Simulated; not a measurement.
Input and command of a calculation (plane waves; scalar-relativistic PAW potentials unless the input names others):

```yaml
crystal:
  lattice:
    - [0.0, 2.8975515548, -2.8975515548]
    - [5.8061071864, 0.0, 0.0]
    - [-2.9030535932, -5.7961097432, -2.8985581884]
  atoms:
    - { symbol: In, position: [-0.0027309072, -0.002844785, -0.0054618144] }
    - { symbol: Al, position: [0.3333333333, 0.3326946933, 0.6666666667] }
    - { symbol: In, position: [0.6693975739, 0.6692836961, 0.3387951477] }
    - { symbol: P, position: [0.8333333333, 0.5553173159, 0.6666666667] }
    - { symbol: P, position: [0.1748458611, 0.9392870677, 0.3496917223] }
    - { symbol: P, position: [0.4918208055, 0.2562620121, -0.0163583889] }
basis:
  ecutwfc: 30
kpoints:
  mp_grid: { grid: [10, 10, 10] }
hamiltonian:
  xc: pbe
scf:
  occupations: { method: gaussian, width: 0.01 }
  max_iter: 50
output:
  forces: true
  eigenvalues: true
  stress: true
```

```bash
dft run input.yaml --threads 1 --pin off --max-ram 2560MiB --backend cpu --events-out ev --progress --plain --runs-dir out
```

Abridged log:
```
Pseudopotentials: kind: paw
Pseudopotential: In, paw, valence charge 13, recommended cutoff 420 eV (normal)
Pseudopotential: Al, paw, valence charge 3, recommended cutoff 420 eV (normal)
Pseudopotential: P, paw, valence charge 5, recommended cutoff 420 eV (normal)
Functional definition: PBE
Crystal: 6 atoms, lattice volume = 146.275 Å³
Basis set: ecut = 30 eV, 59 PW (Γ), exchange–correlation on 16×24×30 points (8 copies of the dense FFT grid, shifted against one another)
Bands: 28, of which v1, the nominal top of the filled ones, is band 22 counted from 1 (21 counted from 0)
Symmetry: 4 space group operations
Space group: Imm2 (ITA 44), of the structure as read, at distance tolerance 5.3e-5 Å
k-points: 171 of 1000 (time reversal used)
Initial density: superposition of atomic densities (neutral atoms: chi_scale 0, normalization atom), corrected by the library's trained network
Initial wavefunctions: pseudopotential atomic-orbital guess
Functional: x = pbe(κ = 0.804, μ = 0.21951497), c = pbe(β = 0.06672455)
SCF iter   1: F=—  HF=-13526.690788 eV  |F-HF|=—  |Δ(HF+E_count)|=         —  Δρ=7.41e-1  dr2=1.28e3  ethr=1.77e-3  ⟨swp⟩=1.0  Hψ=9312  notcnv=0
SCF iter   2: F=—  HF=-12865.173777 eV  |F-HF|=—  |Δ(HF+E_count)|=    6.62e2  Δρ=7.11e-2  dr2=1.19e1  ethr=1.77e-3  ⟨swp⟩=8.4  Hψ=34701  notcnv=0  defer=277
SCF iter   3: F=—  HF=-12860.429168 eV  |F-HF|=—  |Δ(HF+E_count)|=    4.74e0  Δρ=1.29e-2  dr2=5.84e-1  ethr=1.77e-3  ⟨swp⟩=5.4  Hψ=13435  notcnv=0  defer=228
SCF iter   4: F=—  HF=-12860.115565 eV  |F-HF|=—  |Δ(HF+E_count)|=   3.14e-1  Δρ=2.96e-3  dr2=3.83e-2  ethr=1.33e-3  ⟨swp⟩=2.8  Hψ=8141  notcnv=0  defer=218
SCF iter   5: F=—  HF=-12860.101859 eV  |F-HF|=—  |Δ(HF+E_count)|=   1.37e-2  Δρ=7.65e-4  dr2=2.38e-3  ethr=8.71e-5  ⟨swp⟩=4.2  Hψ=8179  notcnv=0  defer=234
SCF iter   6: F=—  HF=-12860.101026 eV  |F-HF|=—  |Δ(HF+E_count)|=   8.33e-4  Δρ=1.43e-4  dr2=1.08e-4  ethr=5.41e-6  ⟨swp⟩=3.5  Hψ=8151  notcnv=0  defer=219
SCF iter   7: F=—  HF=-12860.100990 eV  |F-HF|=—  |Δ(HF+E_count)|=   3.57e-5  Δρ=3.15e-5  dr2=3.26e-6  ethr=2.46e-7  ⟨swp⟩=2.0  Hψ=6470  notcnv=0  defer=217
SCF iter   8: F=—  HF=-12860.251836 eV  |F-HF|=—  |Δ(HF+E_count)|=   1.51e-1  Δρ=1.30e-4  dr2=8.14e-5  ethr=7.40e-9  ⟨swp⟩=4.1  Hψ=12536  notcnv=0  defer=216
SCF iter   9: F=—  HF=-12860.251833 eV  |F-HF|=—  |Δ(HF+E_count)|=   2.59e-6  Δρ=1.23e-4  dr2=7.30e-5  ethr=7.40e-9  ⟨swp⟩=1.0  Hψ=4579  notcnv=0  defer=216
SCF iter  10: F=—  HF=-12860.251818 eV  |F-HF|=—  |Δ(HF+E_count)|=   1.49e-5  Δρ=6.51e-5  dr2=2.14e-5  ethr=7.40e-9  ⟨swp⟩=2.1  Hψ=7010  notcnv=0  defer=216
SCF iter  11: F=—  HF=-12860.251813 eV  |F-HF|=—  |Δ(HF+E_count)|=   5.61e-6  Δρ=1.92e-5  dr2=1.92e-6  ethr=7.40e-9  ⟨swp⟩=2.0  Hψ=7001  notcnv=0  defer=216
SCF iter  12: F=-12860.251812 eV  HF=-12860.251812 eV  |F-HF|=1.33e-9  |Δ(HF+E_count)|=   5.45e-7  Δρ=5.96e-7  dr2=1.98e-9  ethr=2.27e-10  ⟨swp⟩=14.2  Hψ=27680  notcnv=0
SCF 1 converged in 12 iterations: F = -12860.251812 eV  dr2 = 1.98e-9
SCF converged after 12 iterations
Free energy (F): -12860.251812 eV
Harris-Foulkes:  -12860.251812 eV  (|F-HF|=1.33e-9)
Internal energy: -12860.251552 eV  (E = F + TS)
E sigma→0 (E₀):  -12860.251682 eV
Entropy (-TS):   -0.000260 eV (-0.043 meV/atom)
Fermi energy:    13.513574 eV
--- Forces (eV/Å), atoms counted from 1 ---
  atom   1  In    -1.20925803    -1.43604434    -1.43604434
  atom   2  Al     1.19653956     0.00000000     0.00000000
  atom   3  In    -1.20925803     1.43604434     1.43604434
  atom   4  P     -4.42685489     0.00000000     0.00000000
  atom   5  P      2.82313814    -1.60032391    -1.60032391
  atom   6  P      2.82313814     1.60032391     1.60032391
--- Stress (GPa, compression-positive) ---
     -288.182838       0.000000       0.000000
        0.000000    -293.021498       0.621163
        0.000000       0.621163    -293.021498
  P = ⅓ Tr σ = -291.4086 GPa (-2914.086 kbar)
```

Q: Find the fault.

A: The fault is a cutoff far too low (basis.ecutwfc: 420 → 30, the first being the value of the sound run). Setting it back cures it. The log, from which this was withheld above, says: «Warning: basis.ecutwfc = 30 eV is below the records' recommended 420 eV, and the density's cutoff is lower with it unless basis.ecutrho_ratio is high enough to keep the records' density cutoff: compare with a run at a higher cutoff» The run converged all the same, with an energy at zero smearing 190.4 eV/atom above the reference's, pressure -291.41 GPa, largest force 4.427 eV/Å, no gap on the mesh, so convergence alone doesn't show that an input is right. A reference run on usual settings, whose relaxation ended at this geometry, converged, and the end of its own relaxation has pressure 0.02 GPa, largest force 0.007 eV/Å, gap on the mesh 1.17 eV.

Time: 7 s on 1 thread of Intel(R) Xeon(R) Platinum 8488C (Sapphire Rapids) (shared host), peak memory 0.37 GiB.